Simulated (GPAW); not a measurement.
Rh:

```xyz
1
Lattice="0.0000 1.8979 1.8979 1.8979 0.0000 1.8979 1.8979 1.8979 0.0000" Properties=species:S:1:pos:R:3 pbc="T T T"
Rh    0.0000    0.0000    0.0000
```

- Program: GPAW 26.7.0
- Task: relaxation of cell and atoms
- Functional: PBEsol
- Dispersion: D3(BJ)+ATM
- Potentials or basis: PAW data sets generated in the run's folder for this functional
- Cutoff: 600 eV
- Basis: pw
- k mesh: 12 × 12 × 12
- Occupations: fermi-dirac, width 0.05 eV
- Spin: no spin polarisation

At the start: pressure -6.8 GPa; volume 13.67 Å³/atom.

**Question.** Where does the relaxation end?

**Answer.** Over 3 steps the energy falls by 6.9 meV/atom and the volume is 13.36 Å³/atom (-2.3 %); space group Fm-3m (No. 225, to 0.05 Å).

The path:
```tsv
step	energy change (eV)	largest force (eV/Å)	pressure (GPa)	volume (Å³)
1	0.0000	0.0000	-6.79	13.67
2	-0.0069	0.0000	0.49	13.34
3	-0.0069	0.0000	-0.02	13.36
```

Final structure:
```yaml
crystal:
  lattice:
    - [0.00000, 1.88323, 1.88323]
    - [1.88323, 0.00000, 1.88323]
    - [1.88323, 1.88323, 0.00000]
  atoms:
    - { symbol: Rh, position: [0.00000, 0.00000, 0.00000] }
```

Caveat: the real-space grid changes only in steps as the cell moves; pairwise dispersion overbinds metals, which lowers pressure and volume.

Run time: the GPAW run behind this took 40 s of wall time on one thread of Intel Xeon Platinum 8488C (Sapphire Rapids). The host was shared, so the time is rough.
